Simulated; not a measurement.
Level of theory: DFT PBE, scalar-relativistic, plane waves, PAW. All cells share a 420 eV cutoff and Γ-centred k meshes spaced at most about 0.3 Å⁻¹ (about 0.25 or finer for metals, 2π included). No spin polarisation.

Temperature and zero-point effects are left out.

Compare these two cells of Ti4Ru, each relaxed at this level.

A.

```cif
data_structure
_symmetry_space_group_name_H-M 'P6/mmm'
_symmetry_Int_Tables_number 191
_cell_length_a 5.4100
_cell_length_b 5.4100
_cell_length_c 4.3178
_cell_angle_alpha 90.000
_cell_angle_beta 90.000
_cell_angle_gamma 120.000
_cell_volume 109.44
loop_
_atom_site_label
_atom_site_type_symbol
_atom_site_symmetry_multiplicity
_atom_site_Wyckoff_symbol
_atom_site_fract_x
_atom_site_fract_y
_atom_site_fract_z
_atom_site_occupancy
Ti1 Ti 1 b 0.00000 0.00000 0.50000 1
Ti2 Ti 3 g 0.50000 0.00000 0.50000 1
Ru1 Ru 1 a 0.00000 0.00000 0.00000 1
```

B.

```cif
data_structure
_symmetry_space_group_name_H-M 'P6/mmm'
_symmetry_Int_Tables_number 191
_cell_length_a 4.3964
_cell_length_b 4.3964
_cell_length_c 5.3006
_cell_angle_alpha 90.000
_cell_angle_beta 90.000
_cell_angle_gamma 120.000
_cell_volume 88.72
loop_
_atom_site_label
_atom_site_type_symbol
_atom_site_symmetry_multiplicity
_atom_site_Wyckoff_symbol
_atom_site_fract_x
_atom_site_fract_y
_atom_site_fract_z
_atom_site_occupancy
Ti1 Ti 4 h 0.33333 0.66667 0.74015 1
Ru1 Ru 1 b 0.00000 0.00000 0.50000 1
```

**Question.** Which form is favoured at zero pressure, and by what margin per atom?

**Answer.** B is lower, by 0.50 eV/atom. A has space group P6/mmm (No. 191), 21.9 Å³/atom and no gap on its mesh; B has space group P6/mmm (No. 191), 17.7 Å³/atom and no gap. Counting all near atoms (those within 1.25 times the shortest distance at each site; a slash parts the counts of unlike sites), A has Ti 2/6, Ru 2 and B has Ti 8, Ru 12. The denser one is the lower, and pressure would at first widen the difference. Even the lower one lies +0.55 eV/atom against the reference forms of the elements (uncorrected), so neither is stable at this level. In A, Ti on a site of symmetry 6/mmm has 2 Ru at 2.16 Å and 6 Ti at 2.71 Å; Ti on a site of symmetry mmm has 6 Ti at 2.71 Å; around Ru lie 2 Ti at 2.16 Å. In B, Ti has 4 Ti at 2.54–2.55 Å, 1 Ti at 2.75 Å and 3 Ru at 2.84 Å; Ru is surrounded by 12 Ti at 2.84 Å. Both come from invented guesses. The lowest form computed isn't among them: it has Ti and Ru ordered on bcc sites, space group Fmmm (No. 69), 16.4 Å³/atom, is reached from a Materials Project cell and lies 0.67 eV/atom below the best shown.

Cells relaxed within their symmetry can be saddle points. Some types were kept out of the candidates beforehand, so the set may lack a known form.
